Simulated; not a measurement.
Cell and atoms are relaxed with the symmetry kept. Start:

Space group R3c:H (No. 161). a = 5.205 Å, b = 5.205 Å, c = 13.700 Å, α = 90.00°, β = 90.00°, γ = 120.00°
```json
{"atom": "Ti", "site": "6a", "symmetry": "3.", "x": "0.0000", "y": "0.0000", "z": "0.0000"}
{"atom": "Mn", "site": "6a", "symmetry": "3.", "x": "0.6667", "y": "0.3333", "z": "0.0572"}
{"atom": "O", "site": "18b", "symmetry": "1", "x": "0.3841", "y": "0.9906", "z": "0.2699"}
```

These are results of DFT PBE, scalar-relativistic, plane waves, PAW, not measurements.

Cutoff 420 eV; k points 6×6×6 on the computed 10-atom cell (Γ-centred); Gaussian smearing, width 0.02 eV; collinear spin from starting moments 0.12 0.12 4.43 4.43 0 0 0 0 0 0 μB.

Question: What does it relax to?

Answer: The volume rises by 0.22 Å³/atom to 10.93 Å³/atom, and the energy falls by 7.4 meV/atom. The cell ends with a moment of 10.00 μB (only this magnetic start was tried). Final structure:
```xyz
10
Lattice="2.6036 1.5032 4.6549 -2.6036 1.5032 4.6549 0.0000 -3.0064 4.6549" Properties=species:S:1:pos:R:3 pbc="T T T"
Ti    0.0000    0.0000    0.0098
Ti    0.0000    0.0000    6.9920
Mn    0.0000    0.0000    3.9157
Mn    0.0000    0.0000   10.8980
O    -0.6306   -1.4651    5.5172
O     1.5841    0.1865    5.5172
O    -0.9536    1.2786    5.5172
O    -1.6501   -0.2246    7.8446
O     0.6306    1.5413    7.8446
O     1.0195   -1.3167    7.8446
```

The state reached may not be the lowest one. The program reads another magnetic order as possibly lower. Moments started parallel, and an antiferromagnetic order may lie lower.

Cost: 1 run of about 11 core-minutes, on Arm Neoverse V1 (shared hosts).